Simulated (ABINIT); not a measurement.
Runs of ABINIT 10.8.3 (patched build) on SiC (Moissanite 3C). The structure is cubic, space group F-43m (No. 216). The conventional cell has a = 4.358 Å, b = 4.358 Å, c = 4.358 Å, α = 90.00°, β = 90.00°, γ = 90.00°. Around Si (site symmetry -43m) lie 4 C at 1.89 Å. Around C (site symmetry -43m) lie 4 Si at 1.89 Å. 

```tsv
level	k mesh	smearing	share of exact exchange	most SCF steps	thinning of the exchange mesh (fockdownsampling)	gap on the mesh (eV)
PBE0	6 × 6 × 6	fermi-dirac 0.05 eV	0.25	60	2 × 2 × 2	3.13
HSE06	8 × 8 × 8	fixed	-	60	-	2.32
PBE0	6 × 6 × 6	fermi-dirac 0.05 eV	0.35	60	2 × 2 × 2	(b)
PBE0	6 × 6 × 6	fermi-dirac 0.05 eV	0.05	60	2 × 2 × 2	1.72
PBE	8 × 8 × 8	fixed	-	-	-	(a)
PBE0	6 × 6 × 6	fermi-dirac 0.05 eV	0.5	60	2 × 2 × 2	4.93
PBE0	6 × 6 × 6	fermi-dirac 0.05 eV	0.15	60	2 × 2 × 2	2.42
```

Alike in all rows: task single point; potentials or basis SG15 NC PBE v1.2; no spin polarisation; cell as given; cutoff (eV) 816.

Question: Estimate the missing entries.

Answer: (a) 1.38; (b) 3.84.

Caveats: exact exchange is summed on a coarse mesh, which widens gaps by tenths of an eV (some runs); Libxc's HSE differs a little from that of other programs (some runs).

A k mesh can miss the band edges.

Wall-clock times with 2 atoms in the input: PBE single point, 1.3 s on 8 MPI ranks; PBE0 single point (5 runs), 71 s to 5 min each on 4 MPI ranks; HSE06 single point, 14 min on 8 MPI ranks. They ran on Arm Neoverse V2. Launch command of the longest: `mpirun --bind-to none -np 8 abinit run.abi > log 2>&1`. This isn't a like-for-like benchmark. The hosts were shared with other jobs, which can slow a run.
